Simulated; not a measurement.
Space group P6_3/mmc (No. 194). a = 4.655 Å, b = 4.655 Å, c = 9.065 Å, α = 90.00°, β = 90.00°, γ = 120.00°
```tsv
atom	site	symmetry	x	y	z
Ba	2a	-3m.	0.0000	0.0000	0.0000
Ag	2d	-6m2	0.3333	0.6667	0.7500
As	2c	-6m2	0.3333	0.6667	0.2500
```

Equation of state of this BaAgAs structure (not necessarily the ground state), with shape and atoms relaxed at each volume where symmetry leaves them free. The calculation used an electronic-structure code, DFT PBE, scalar-relativistic, plane waves, PAW.

Cutoff 420 eV; k points 9×9×4 on the computed 6-atom cell (Γ-centred); Gaussian smearing, width 0.10 eV; no spin polarisation.

```tsv
V (Å³/atom)	E − E(largest V) (meV/atom)	P (GPa)	gap on mesh (eV)
24.948	35.71	7.24	0.25
25.799	3.50	4.98	0.18
26.649	-17.62	3.04	0.06
27.500	-29.29	1.39	0.00
28.350	-32.85	-0.02	0.00
29.201	-29.47	-1.22	0.00
30.051	-20.14	-2.25	0.00
31.185	0.00	-3.39	0.00
```

Fit a third-order Birch–Murnaghan equation to E(V).

V0 = 28.34 Å³/atom, B0 = 43 GPa, B0' = 4.2.

Spin-orbit coupling is left out, which matters for the bands of heavy elements.

Cost: 8 runs of about 9.7 core-minutes in all, on Arm Neoverse V1 (shared hosts).